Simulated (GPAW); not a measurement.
# NiH in GPAW: convergence with plane-wave cutoff (eV)

The system is NiH.

```xyz
2
Lattice="0.0000 1.8387 1.8387 1.8387 0.0000 1.8387 1.8387 1.8387 0.0000" Properties=species:S:1:pos:R:3 pbc="T T T"
Ni    0.0000    0.0000    0.0000
H     1.8387    1.8387    1.8387
```

The cell comes from a database or a generator and needn't be the stable form of this composition.

* Program: GPAW 26.7.0
* Task: convergence study
* Functional: PBE
* Potentials or basis: GPAW PAW data sets (gpaw-data 1.2.1)
* Cutoff: 200 eV
* Basis: pw
* k mesh: 9 × 9 × 9
* Occupations: fermi-dirac, width 0.05 eV
* Spin: collinear spin, ferromagnetic start
* Starting moments: [1.0, 0.0] μB

These are the settings of the first run; the series varies plane-wave cutoff (eV), with any setting tied to it.

Hardware: 1 thread of Intel(R) Xeon(R) Platinum 8375C CPU @ 2.90GHz (Ice Lake), with other jobs on the host.

```tsv
plane-wave cutoff (eV)	energy less the tightest run, at zero smearing (meV/atom)	pressure (GPa)	SCF cycles	CPU time (s)	peak memory (GiB)
200	517.92	-38.55	11	8	0.12
250	205.54	3.27	12	9.9	0.12
300	121.27	5.12	11	8.6	0.13
350	64.08	6.01	11	9.8	0.13
400	32.83	7.66	11	9.7	0.13
500	6.42	10.21	11	12	0.13
600	1.42	10.85	11	13	0.14
800	0.14	11.00	11	22	0.16
1000	0.00	11.02	11	21	0.17
```

Against the tightest run, the energy stays within 1 meV/atom from 800 on; the pressure stays within 0.1 GPa from 800 on. The tightest run that finished is the yardstick and may itself not be fully converged.

Caveat, for the tightest run too: the stock nickel data set gives pressures a few GPa off other programs.
